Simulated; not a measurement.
# InTe (Fm-3m): band structure with LDA

Aim: the band structure of InTe with LDA.

All numbers are computed with an electronic-structure code; they aren't measurements. Logs are shortened: lines on timing, memory, paths and dates and some standing lists are left out, and cuts for length are marked.

**1. Starting point**

Symmetry: Fm-3m, No. 225, cubic system. The conventional cell has a = 6.160 Å, b = 6.160 Å, c = 6.160 Å, α = 90.00°, β = 90.00°, γ = 90.00°. Around Te (site symmetry m-3m) lie 6 In at 3.08 Å. In (site symmetry m-3m) has 6 Te at 3.08 Å as nearest neighbours.

**2. Band structure, LDA**

File input.yaml:

```yaml
crystal:
  lattice:
    - [0.0, 3.08, 3.08]
    - [3.08, 0.0, 3.08]
    - [3.08, 3.08, 0.0]
  atoms:
    - { symbol: Te, position: [0.5, 0.5, 0.5] }
    - { symbol: In, position: [0.0, 0.0, 0.0] }
kpoints:
  mp_grid: { grid: [8, 8, 8] }
  band_path:
    path:
      - [0.0, 0.0, 0.0]
      - [0.5, 0.0, 0.5]
      - [0.5, 0.25, 0.75]
      - [0.375, 0.375, 0.75]
      - [0.0, 0.0, 0.0]
      - [0.5, 0.5, 0.5]
      - [0.625, 0.25, 0.625]
      - [0.5, 0.25, 0.75]
    npoints: 6
scf:
  occupations: { method: fermi_dirac, width: 0.05 }
hamiltonian:
  xc: lda
  pseudopotentials: { kind: all_electron, lapw: { basis_error: 0.001 } }
output:
  forces: true
  stress: true
  eigenvalues: true
```

Potentials or basis: all-electron LAPW, scalar-relativistic.

Command:

```console
$ dft run input.yaml --threads 1 --pin off --max-ram 3072MiB --backend cpu --events-out ev --progress --plain --runs-dir out
```

What it wrote:

```text
Warning: RAYON_NUM_THREADS=1 ignored (pool sized by the plan → 1); use --threads N
LAPW: plane waves up to 7.227 Å⁻¹, error target 1.0e-3 eV per atom; small_component_spin mean_spin; In in spheres of 1.559 Å, 21 of its electrons in bands, Dirac shells []; Te in spheres of 1.521 Å, 24 of its electrons in bands, Dirac shells [] (how accurate: hamiltonian.pseudopotentials.lapw.basis_error, Limitations)
Engine: dft, aarch64-unknown-linux-gnu
Pseudopotentials: kind: all_electron
Pseudopotential: Te, LAPW, valence charge 24, lapw/all_electron/scalar/gaussian/Te, Koelling and Harmon's equation, gaussian nucleus
Pseudopotential: In, LAPW, valence charge 21, lapw/all_electron/scalar/gaussian/In, Koelling and Harmon's equation, gaussian nucleus
Functional definition: SPW92
  exchange = slater_x
  correlation = pw_c
Crystal: 2 atoms, lattice volume = 58.436 Å³
Basis set: ecut = 198.98099564749617 eV, 339 PW (Γ), exchange–correlation at level 2
Bands: 27, of which v1, the nominal top of the filled ones, is band 23 counted from 1 (22 counted from 0)
Symmetry: 48 space group operations
Space group: Fm-3m (ITA 225), of the structure as read, at distance tolerance 3.9e-5 Å
k-points: 29 of 512
Non-local potential: Te, projectors of the file, none
Non-local potential: In, projectors of the file, none
Initial density: superposition of atomic densities (chi_scale 0.1, normalization cell, long waves kept (reshape's long-wave potential 0.00 eV rms))
Initial wavefunctions: plane waves of lowest kinetic energy (no species holds an atomic orbital)
Functional: x = slater, c = lda
iter 1 solved again at ethr=3.38e-4 eV; its pass at ethr=1.00e-1 eV (dr2=1.52e-1 eV) is discarded
SCF iter   1: F=—  HF=-344637.873115 eV  |F-HF|=—  |Δ(HF+E_count)|=         —  Δρ=1.20e-2  dr2=1.52e-1  ethr=3.38e-4  ⟨swp⟩=2.8  Hψ=5090  notcnv=0
preconditioner: auto → LDOS  [metal: Δε(μ)=0.096 eV  Ē_g=13.996 eV  σ=0.050 eV  W_gap=0.44  n_scr=14 (ndim 8)  ℏωp=21.2 eV  f_vac=0.024  D(μ)=1.43/eV (n_scr^D=14)  β→1.0]
SCF iter   2: F=—  HF=-344637.815923 eV  |F-HF|=—  |Δ(HF+E_count)|=   5.72e-2  Δρ=3.67e-3  dr2=1.73e-2  ethr=3.38e-4  ⟨swp⟩=2.0  Hψ=2410  notcnv=0
iter 3 solved again at ethr=2.37e-6 eV; its pass at ethr=3.85e-5 eV (dr2=1.06e-3 eV) is discarded
SCF iter   3: F=—  HF=-344637.818732 eV  |F-HF|=—  |Δ(HF+E_count)|=   2.81e-3  Δρ=9.17e-4  dr2=1.06e-3  ethr=2.37e-6  ⟨swp⟩=2.0  Hψ=3910  notcnv=0
SCF iter   4: F=—  HF=-344637.801457 eV  |F-HF|=—  |Δ(HF+E_count)|=   1.73e-2  Δρ=4.67e-4  dr2=2.06e-4  ethr=2.36e-6  ⟨swp⟩=3.0  Hψ=2454  notcnv=0
SCF iter   5: F=—  HF=-344637.801414 eV  |F-HF|=—  |Δ(HF+E_count)|=   4.30e-5  Δρ=7.80e-5  dr2=6.35e-6  ethr=4.57e-7  ⟨swp⟩=2.0  Hψ=2290  notcnv=0
SCF iter   6: F=—  HF=-344637.801400 eV  |F-HF|=—  |Δ(HF+E_count)|=   1.33e-5  Δρ=2.73e-5  dr2=5.34e-7  ethr=1.41e-8  ⟨swp⟩=2.0  Hψ=2290  notcnv=0
SCF iter   7: F=-344637.801400 eV  HF=-344637.801400 eV  |F-HF|=6.64e-9  |Δ(HF+E_count)|=   6.38e-7  Δρ=7.46e-6  dr2=3.17e-8  ethr=1.19e-9  ⟨swp⟩=2.0  Hψ=2290  notcnv=0
SCF 1 converged in 7 iterations: F = -344637.801400 eV  dr2 = 3.17e-8
NSCF: frozen V_eff on 43 k-points
SCF converged after 7 iterations
Free energy (F): -344637.801400 eV
Harris-Foulkes:  -344637.801400 eV  (|F-HF|=6.64e-9)
Internal energy: -344637.790801 eV  (E = F + TS)
E sigma→0 (E₀):  -344637.796100 eV
Entropy (-TS):   -0.010599 eV (-5.300 meV/atom)
Fermi energy:    12.257141 eV
--- Per-component energies (eV) ---
  E_band       = -1659.953015
  E_kinetic    = 362836.785523
  E_xc         = -8847.513438
  E_electrostatic = -698627.062886  (all electrons and nuclei)
  E_smearing   = -0.010599  (= −TS)
  E_closure    = 0.000000  (closes the sum)
  E_atoms      = -344630.223196  (free atoms, spherical and without spin; not in F)
  Σ components = -344637.801400   (vs F -344637.801400, Δ=0.00e0)
  Basis errors (estimates in eV, not in F): energy 3.2e-4 per atom: plane waves 3.1e-4 (1.7e-4 summed), levels above the bands 1.1e-50, relativity 2.4e-9, radial functions 8.0e-6, core shells 4.5e-9; eigenvalues (radial functions only) 1.7e-6; not estimated: angular momenta, meshes, grids; target (lapw.basis_error) 1.0e-3; muffin-tin radii In 1.559 Å, Te 1.521 Å
--- Forces (eV/Å), atoms counted from 1 ---
  atom   1  Te     0.00000000     0.00000000     0.00000000
  atom   2  In     0.00000000    -0.00000000     0.00000000
  max |Σ_I F_I| component: 8.05e-31 eV/Å
--- Stress (GPa, compression-positive) ---
       -1.293431      -0.000000       0.000000
       -0.000000      -1.293431      -0.000000
        0.000000      -0.000000      -1.293431
  P = ⅓ Tr σ = -1.2934 GPa (-12.934 kbar)
--- Band table (eV; the first three rows and the last of 29) ---
  k-point 0: bands = ["-146.8786", "-103.0219", "-97.0962", "-97.0962", "-97.0962", "-61.6173", "-61.6173", "-61.6173", "-24.6934", "-24.6934", "-24.6884", "-24.6884", "-24.6884", "-2.4068", "-2.4068", "-2.3810", "-2.3810", "-2.3810", "-0.4672", "9.7998", "10.5929", "10.5929", "10.5929", "17.4353", "17.4353", "17.4353", "17.8374"]
  k-point 1: bands = ["-146.8786", "-103.0219", "-97.0962", "-97.0962", "-97.0962", "-61.6173", "-61.6173", "-61.6173", "-24.6933", "-24.6933", "-24.6883", "-24.6883", "-24.6883", "-2.4111", "-2.4111", "-2.3811", "-2.3776", "-2.3776", "-0.3388", "8.4807", "10.6150", "10.6150", "11.7293", "16.4329", "16.5695", "16.5695", "17.8634"]
  k-point 2: bands = ["-146.8786", "-103.0219", "-97.0962", "-97.0962", "-97.0962", "-61.6173", "-61.6173", "-61.6173", "-24.6932", "-24.6932", "-24.6882", "-24.6879", "-24.6879", "-2.4230", "-2.4230", "-2.3817", "-2.3679", "-2.3679", "0.0150", "6.9130", "10.6890", "10.6890", "12.7058", "15.3080", "15.3587", "15.3587", "18.2178"]
  k-point 28: bands = ["-146.8786", "-103.0219", "-97.0962", "-97.0962", "-97.0962", "-61.6173", "-61.6173", "-61.6173", "-24.6936", "-24.6928", "-24.6878", "-24.6878", "-24.6867", "-2.5562", "-2.4165", "-2.3709", "-2.3709", "-2.3377", "1.3015", "6.6388", "7.7825", "7.7825", "12.5070", "14.7272", "17.5270", "17.5270", "20.2649"]
```

It took 14 s on 1 thread of Arm Neoverse V1, shared host; peak memory 0.3 GiB.

What came out:

```
Free energy             : -344637.8014 eV
Pressure                : -1.3 GPa
Band gap along the path : none (metal or under the smearing width)
```

Levels at the corners of the path, in eV from the Fermi level:
| point | band 20 | band 21 | band 22 | band 23 | band 24 | band 25 | band 26 | band 27 |
| --- | --- | --- | --- | --- | --- | --- | --- | --- |
| Γ | -2.46 | -1.66 | -1.66 | -1.66 | 5.18 | 5.18 | 5.18 | 5.58 |
| X | -5.30 | -4.19 | -3.31 | -3.31 | 2.74 | 6.76 | 6.76 | 7.92 |
| W | -5.62 | -4.47 | -4.47 | 0.25 | 2.47 | 5.27 | 5.27 | 8.01 |
| K | -5.84 | -4.86 | -2.78 | -1.53 | 3.97 | 4.67 | 5.70 | 6.68 |
| Γ | -2.46 | -1.66 | -1.66 | -1.66 | 5.18 | 5.18 | 5.18 | 5.58 |
| L | -7.09 | -1.39 | -1.39 | 1.01 | 1.88 | 1.88 | 1.98 | 8.58 |
| U | -5.84 | -4.86 | -2.78 | -1.53 | 3.97 | 4.67 | 5.70 | 6.68 |
| W | -5.62 | -4.47 | -4.47 | 0.25 | 2.47 | 5.27 | 5.27 | 8.01 |

Caveat: spin-orbit coupling is left out, which moves the levels of the heavy elements.
